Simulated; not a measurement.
## B6As: a prediction, then the measurements

Method: DFT PBE, scalar-relativistic, plane waves, PAW.

Settings: cutoff 420 eV, Γ-centred mesh 6×6×6 on the computed 14-atom cell, Gaussian smearing of 0.02 eV; no spin polarisation.

Relaxed structure:

```cif
data_structure
_symmetry_space_group_name_H-M 'P 1'
_symmetry_Int_Tables_number 1
_cell_length_a 5.3302
_cell_length_b 5.3302
_cell_length_c 5.3302
_cell_angle_alpha 70.512
_cell_angle_beta 70.512
_cell_angle_gamma 70.512
_cell_volume 130.30
loop_
_atom_site_label
_atom_site_type_symbol
_atom_site_fract_x
_atom_site_fract_y
_atom_site_fract_z
_atom_site_occupancy
B1 B 0.67526 0.98473 0.98473 1
B2 B 0.98473 0.67526 0.98473 1
B3 B 0.98473 0.98473 0.67526 1
B4 B 0.27208 0.82211 0.82211 1
B5 B 0.17789 0.72792 0.17789 1
B6 B 0.17789 0.17789 0.72792 1
B7 B 0.72792 0.17789 0.17789 1
B8 B 0.82211 0.27208 0.82211 1
B9 B 0.82211 0.82211 0.27208 1
B10 B 0.01527 0.32474 0.01527 1
B11 B 0.01527 0.01527 0.32474 1
B12 B 0.32474 0.01527 0.01527 1
As1 As 0.39910 0.39910 0.39910 1
As2 As 0.60090 0.60090 0.60090 1
```

| Item | Value |
| --- | --- |
| Space group | R-3m (No. 166) |
| Volume per atom | 9.31 Å³ |
| Formation energy from the elements' standard states (uncorrected) | -0.174 eV/atom |
| Kohn–Sham band gap | 2.65 eV, direct at T |
| Orbital (Löwdin) character of the top 1 eV of the valence band | B 2p 78 %, As 4p 17 % |
| Orbital (Löwdin) character of the lowest 1 eV of the conduction band | B 2p 48 %, As 4p 33 %, B 2s 8 %, unprojected 5 % |
| Electron masses at the edge by direction of the standard setting (m_e; one valley, along these axes only; no spin-orbit coupling) | x: 0.25; y: 0.25; z: 0.26 |
| Hole masses at the edge by direction of the standard setting (m_e; one valley, along these axes only; no spin-orbit coupling) | x: 0.77; y: 0.77; z: 0.47 |
| Bulk modulus | 181 GPa |
| Its pressure derivative | 3.7 |
| Electronic dielectric constant xx, yy, zz (independent particles) | 8.0, 8.0, 8.6 |

**Against measurements.**

Measured lattice constant a of B6As: 6.1353 Å (powder; “Equation of state of boron subarsenide B12As2 to 47 GPa”, 2018, arxiv:1803.09494). This calculation gives 6.153 Å (+0.3 %). Measured lattice constant c of B6As: 11.894 Å (powder; “Equation of state of boron subarsenide B12As2 to 47 GPa”, 2018, arxiv:1803.09494). This calculation gives 11.921 Å (+0.2 %). The calculation is for 0 K without zero-point motion.

The cell was found from a proposed guess, not taken from experiment. Kohn–Sham gaps at this level usually fall short of measured ones. Löwdin shares on free-atom orbitals overweight diffuse shells in the empty bands.

Run times: 4 of the runs behind this (inputs of 14 atoms) took 42 s to 8.8 min of wall time each, on one thread of Intel Xeon at 2.7 GHz. For example: PBE cell relaxation (2 runs), 42 to 54 s each; PBE single point, 67 s. Launch command: `dft run input.yaml --threads 1 --pin off --max-ram 2560MiB --backend cpu --events-out ev --progress --plain --runs-dir out`. This isn't a like-for-like benchmark. The hosts were shared with other jobs. The program was a development build.
